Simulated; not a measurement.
Crystal: LaCu2Si2.

```xyz
5
Lattice="-2.0717 2.0717 4.9449 2.0717 -2.0717 4.9449 2.0717 2.0717 -4.9449" Properties=species:S:1:pos:R:3 pbc="T T T"
La    0.0000    0.0000    0.0000
Cu    0.0000    2.0717    2.4725
Cu    2.0717    0.0000    2.4725
Si    0.0000    0.0000    3.7248
Si    0.0000    0.0000    6.1651
```

The cell comes from a database or a generator and needn't be the stable form of this composition.

```yaml
Program: an electronic-structure code
Task: single point
Functional: PBE
Potentials_or_basis: built-in PAW
Cutoff: "420 eV (not typed: the program's choice for these potentials)"
k_mesh: 9 × 9 × 9
Occupations: fermi-dirac, width 0.05 eV
Spin: no spin polarisation
```

On this cell: pressure 1.6 GPa; largest force 0.116 eV/Å; band gap on the k mesh none (metal or under the smearing width).

The same run follows on a disturbed copy (atoms moved at random, drawn with an rms of 0.05 Å):

```
La Cu Si
1.0
    -2.07168    2.07168    4.94494
     2.07168   -2.07168    4.94494
     2.07168    2.07168   -4.94494
La Cu Si
1 2 2
Direct
  0.99523 0.99711 0.99575
  0.75057 0.25342 0.49941
  0.25895 0.75404 0.50780
  0.38099 0.37355 0.99788
  0.62813 0.61623 0.00097
```

Problem. What does the disturbed cell give?

Solution. The energy (extrapolated to zero smearing) moves by +2.8 meV/atom; pressure 1.7 GPa; largest force 0.303 eV/Å; band gap on the k mesh none (metal or under the smearing width).

Forces on the atoms (eV/Å):
```
La  -0.062  0.210  0.210
Cu  -0.108  0.066 -0.177
Cu  -0.118 -0.038 -0.200
Si   0.143 -0.135 -0.048
Si   0.145 -0.103  0.216
```

Stress tensor (GPa, compression positive):
```
 1.59 -0.02  0.03
-0.02  1.54 -0.13
 0.03 -0.13  1.99
```

Of two timed runs behind this (PBE single point; inputs of 5 atoms), the shorter needed 6.1 s of wall time and the longer 61 s, on 2 threads of AMD EPYC 7B13 (Zen 3). Launch command: `dft run input.yaml --threads 2 --pin off --max-ram 5120MiB --backend cpu --events-out ev --progress --plain --runs-dir out`. The hosts were shared, so the times are rough. The program was a development build.
